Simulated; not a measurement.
**A vibration from a frozen displacement in Al2Ru**

Computed with DFT PBEsol, scalar-relativistic, plane waves, PAW. Settings: plane waves to 420 eV, k-mesh 10×10×10 (Γ-centred), Gaussian smearing 0.03 eV. No spin polarisation. Energies are free energies at this smearing, counted from the undisturbed cell; pressure is positive in compression.

The undisturbed cell (relaxed at this level; it needn't be the usual structure):

```
CELL_PARAMETERS angstrom
0.00000 3.98765 4.38508
2.35057 0.00000 4.38508
2.35057 3.98765 0.00000
ATOMIC_POSITIONS crystal
Al 0.07895 0.42105 0.07895
Al 0.42105 0.07895 0.42105
Al 0.17105 0.82895 0.17105
Al 0.82895 0.17105 0.82895
Ru 0.75000 0.75000 0.75000
Ru 0.50000 0.50000 0.50000
```

Atom 1 (Al) is moved by x along the Cartesian unit vector (0.458, -0.245, -0.854); the cell and all other atoms stay fixed. The cell's volume is 82.20 Å³; the moved atoms weigh 26.982 u together and the others 283.085 u.

```
  x (Å)  ΔE (meV/cell) total force on the moved atoms along the move (eV/Å) pressure (GPa)
-0.1000          52.08                                                1.0401          0.2273
-0.0333           5.81                                                0.3477          0.0141
 0.0000           0.00                                                0.0005          0.0037
 0.0667          23.55                                               -0.7116          0.1782
```

**Question.** What frequency belongs to this motion?

**Answer.** The force constant is k = −dF/dx = 10.510 eV/Å², from the parabola through x = -0.0333, 0 and 0.0667. In every cell the moved atoms swing against the rest, so the mass is μ = m₁m₂/(m₁ + m₂) = 24.634 u, and ν̃ = 521.5 cm⁻¹ × √(|k|/μ) = 341 cm⁻¹. The pattern needn't be a normal mode: ν̃² is then a weighted mean of the squared nonzero frequencies at the zone centre of this cell, taken without macroscopic field, so it lies between the lowest and the highest of them.

**Question.** How far does the harmonic law reach?

**Answer.** At x = -0.100 Å, kx²/2 = 52.55 meV against the computed 52.08 meV (-0.9 %): the well is still close to harmonic there.

Run times: 4 of the runs behind this (PBEsol single point; inputs of 6 atoms) took 17 to 91 s of wall time each, on one thread of Arm Neoverse V2. Launch command: `dft run input.yaml --threads 1 --pin off --max-ram 2560MiB --backend cpu --events-out ev --progress --plain --runs-dir out`. The hosts were shared with other jobs. The program was a development build.
